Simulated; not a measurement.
## A series in volume per atom on GaIr

Periodic Kohn-Sham DFT of a crystal at fixed atoms; pressure and stress are positive in compression; the energy is the free energy less that of spherical unpolarised free atoms; site moments are those in the method's own spheres, positive along +z. The results are calculated, by an electronic-structure code.

Cell of the first row (space group Pm-3m, No. 221):
```
cell vectors (Å)
   2.9432     0.0000     0.0000
   0.0000     2.9432     0.0000
   0.0000     0.0000     2.9432
atoms (fractions of the cell vectors)
Ga  0.00000  0.00000  0.00000
Ir  0.50000  0.50000  0.50000
```

Settings of every row: method all-electron LAPW; functional PBE; relativity scalar; k mesh 12x12x12; filling fermi-dirac; smearing width 0.05 eV; basis error target 0.25 meV/atom; nucleus gaussian.

Atom start moment: 0 on all atoms.

Limits: no spin-orbit coupling on heavy atoms.

```
row  volume per atom (Å³)  energy less free atoms (eV/atom)  pressure (GPa)
  1                12.748                           -6.2934          32.651
  2                13.147                                 ?               ?
  3                13.554                           -6.4054          12.949
  4                13.961                           -6.4282           5.265
  5                14.367                           -6.4331          -1.223
```

Question: what energy less free atoms and pressure should row 2 give?

Worked fit of energy less free atoms. Take u = (V_r/V)^(2/3) − 1 with V_r = 13.758 Å³ an atom, which is twice the finite (Eulerian) strain; such expansions in the strain, on which the Birch-Murnaghan equation of state is built, carry the rest volume and the bulk modulus. The shown rows have u = 0.05214, 0.01001, -0.00972, -0.02846. Least squares give energy less free atoms = −6.41933 + 1.1641 × u + 23.988 × u² eV/atom; a straight line predicts inner rows, each left out in turn, worse (root mean square 0.024 against 0.00036 eV/atom). The rows lie off it by 0.0000, -0.0001, 0.0002, -0.0001. Its lowest point lies at u = -0.0243, or V = 14.27 Å³ an atom, and the curvature there gives the bulk modulus at fixed shape and fractions, B = (4/9)(1 + u)² E″(u)/V = 228 GPa. The withheld row has u = 0.03075, so the fit gives −6.41933 + 1.1641 × (0.03075) + 23.988 × (0.03075)² = -6.3609 eV/atom.

The calculation gave -6.3613 eV/atom. The fit lies 0.0004 eV/atom (0.29 % of the column's range) above it; its largest miss of a shown row is 0.0002 eV/atom.

Worked fit of pressure. Take u = (V_r/V)^(2/3) − 1 with V_r = 13.758 Å³ an atom, which is twice the finite (Eulerian) strain; such expansions in the strain, on which the Birch-Murnaghan equation of state is built, carry the rest volume and the bulk modulus. The shown rows have u = 0.05214, 0.01001, -0.00972, -0.02846. Least squares give pressure = 8.9278 + 391.158 × u + 1223.28 × u² GPa; a straight line predicts inner rows, each left out in turn, worse (root mean square 1.2 against 0.048 GPa). The rows lie off it by 0.003, -0.017, 0.024, -0.009 (root mean square 0.015 GPa). The pressure vanishes at u = -0.0247, or V = 14.28 Å³ an atom, and there the bulk modulus at fixed shape and fractions is B = −V dP/dV = (2/3)(1 + u) dP/du = 215 GPa. The withheld row has u = 0.03075, so the fit gives 8.9278 + 391.158 × (0.03075) + 1223.28 × (0.03075)² = 22.113 GPa.

The calculation gave 22.052 GPa. The fit lies 0.061 GPa (0.18 % of the column's range) above it; its largest miss of a shown row is 0.024 GPa.

Time and hardware: 5 timed runs behind this (inputs of 2 atoms) took 24 to 37 s of wall time each (median 26 s), on one thread (processor not recorded). Launch command: `dft run input.yaml --threads 1 --pin off --max-ram 2048MiB --backend cpu --events-out ev --progress --plain --runs-dir out`. The program was a development build.
